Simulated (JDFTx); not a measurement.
# SnAs under changes of volume

One of the cells (22.918 Å³/atom); the others are scaled copies at fixed shape and fractional positions:

```
Sn As
1.0
     0.00000    2.84050    2.84050
     2.84050    0.00000    2.84050
     2.84050    2.84050    0.00000
Sn As
1 1
Cartesian
  0.0000 0.0000 0.0000
  2.8405 2.8405 2.8405
```

* Program: JDFTx 1.7.0 (patched build)
* Functional: RPBE
* Potentials or basis: PseudoDojo-SR-PBE-0.5-standard
* Cutoff: 1143 eV
* Density cutoff: 9143 eV
* k mesh: 8 × 8 × 8
* Occupations: fermi-dirac, width 0.05 eV
* Spin: no spin polarisation

```tsv
volume (Å³/atom)	energy over the lowest point (meV/atom)	pressure (GPa)
21.543	121.32	13.0
22.002	?	?
22.460	60.12	8.6
22.918	38.20	6.8
23.377	21.18	5.2
23.835	8.55	3.7
24.294	0.00	2.3
```

What does the run at 22.002 Å³/atom give?

Energy over the lowest point 87.57 meV/atom; pressure 10.7 GPa.

Worked out: A Birch-Murnaghan fit of order 3 (a polynomial in V^(-2/3)) to the other rows has no minimum within the range. It gives 87.60 meV/atom at 22.002 Å³/atom, against the run's 87.57, and -dE/dV = 10.6 GPa, against 10.7.

Energies are extrapolated to zero smearing.

Caveats: the potentials were made for another functional, which shifts forces and pressure.

Run times: 7 timed runs behind this (RPBE equation of state; inputs of 2 atoms) needed 2.3 to 2.5 min of wall time each (median 2.4 min), on one thread of Arm Neoverse V1. Launch command: `jdftx -c 1 -i SnAs.in -o SnAs.out`. The hosts were shared, so the times are rough.
